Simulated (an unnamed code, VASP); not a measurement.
**One calculation of Ag2O, two programs**

Contents of INCAR:

```
SYSTEM = Ag2O
  PREC = Accurate
  ENCUT = 600
  EDIFF = 1E-7
  ISMEAR = -1
  SIGMA = 0.05
  LREAL = .FALSE.
  LASPH = .TRUE.
  NELM = 60
  ALGO = Normal
  ISIF = 3
  LWAVE = .FALSE.
  LCHARG = .FALSE.
  GGA = PE
  IBRION = 2
  NSW = 60
  EDIFFG = -0.01
```

File KPOINTS:

```
regular mesh
0
G
  5 5 5
  0 0 0
```

File POSCAR:

```
Ag2O
1.0
    4.7180000000      0.0000000000      0.0000000000
    0.0000000000      4.7180000000      0.0000000000
    0.0000000000      0.0000000000      4.7180000000
Ag O
4 2
Direct
    0.7500000000      0.2500000000      0.7500000000
    0.7500000000      0.7500000000      0.2500000000
    0.2500000000      0.7500000000      0.7500000000
    0.2500000000      0.2500000000      0.2500000000
    0.5000000000      0.5000000000      0.5000000000
    0.0000000000      0.0000000000      0.0000000000
```

Contents of input.yaml:

```yaml
crystal:
  lattice:
    - [4.718, 0.0, 0.0]
    - [0.0, 4.718, 0.0]
    - [0.0, 0.0, 4.718]
  atoms:
    - { symbol: Ag, position: [0.75, 0.25, 0.75] }
    - { symbol: Ag, position: [0.75, 0.75, 0.25] }
    - { symbol: Ag, position: [0.25, 0.75, 0.75] }
    - { symbol: Ag, position: [0.25, 0.25, 0.25] }
    - { symbol: O, position: [0.5, 0.5, 0.5] }
    - { symbol: O, position: [0.0, 0.0, 0.0] }
hamiltonian:
  xc: pbe
  pseudopotentials: { kind: paw }
kpoints:
  mp_grid: { grid: [5, 5, 5] }
scf:
  occupations: { method: fermi_dirac, width: 0.05 }
output:
  forces: true
  stress: true
  eigenvalues: true
relax:
  f_tol: 0.01
  max_steps: 40
  cell: { stress_tol: 0.05 }
```

Alike in both runs: task relaxation of cell and atoms; functional PBE; k mesh 5 × 5 × 5; occupations fermi-dirac, width 0.05 eV; no spin polarisation.

|  | VASP | unnamed code |
| --- | --- | --- |
| version | VASP 6.6.1 | unnamed code |
| potentials or method | VASP PAW PBE potentials, release 64 (Ag, O) | unnamed-code PAW |
| plane-wave cutoff (eV) | 600 | 420 |
| valence electrons in the cell | 56 | 88 |

The unnamed code gave:

* gap on the k mesh at the Fermi level, each at its own relaxed structure (eV): none
* relaxed volume (Å³/atom): 18.58
* relaxed cell length with the largest relative difference (Å): 4.813
* energy change over the relaxation (meV/atom): -15

Q: Estimate VASP's values.

A: gap on the k mesh at the Fermi level, each at its own relaxed structure (eV): none; relaxed volume (Å³/atom): 18.54; relaxed cell length with the largest relative difference (Å): 4.809; energy change over the relaxation (meV/atom): -14.

A gap of «none» marks a metal or a gap that the smearing closes. The two sets of potentials don't hold the same shells in valence.

Caveats: the plane-wave basis is chosen anew once the cell has moved, so the energies of steps on either side of that aren't comparable (unnamed code). PBE usually gives volumes a little too large and moduli too small. Zero-point motion and thermal expansion aren't in these numbers.

How long it took:

|  | VASP | unnamed code |
| --- | --- | --- |
| wall time | not given | 12 s |
| run on | 1 core | 2 threads |
| processor | Intel Xeon Platinum 8488C (Sapphire Rapids) | Intel Xeon Platinum 8488C (Sapphire Rapids) |
| launch command | `mpirun -np 1 vasp_std > vasp.out` | `dft run input.yaml --threads 2 --pin off --max-ram 5632MiB --backend cpu --events-out ev --progress --plain --runs-dir out` |

Each run was timed once on a host shared with other jobs, which can slow it. The unnamed code's time covers its whole relaxation, of 7 steps. The unnamed code was a development build. These times show the scale of the cost.
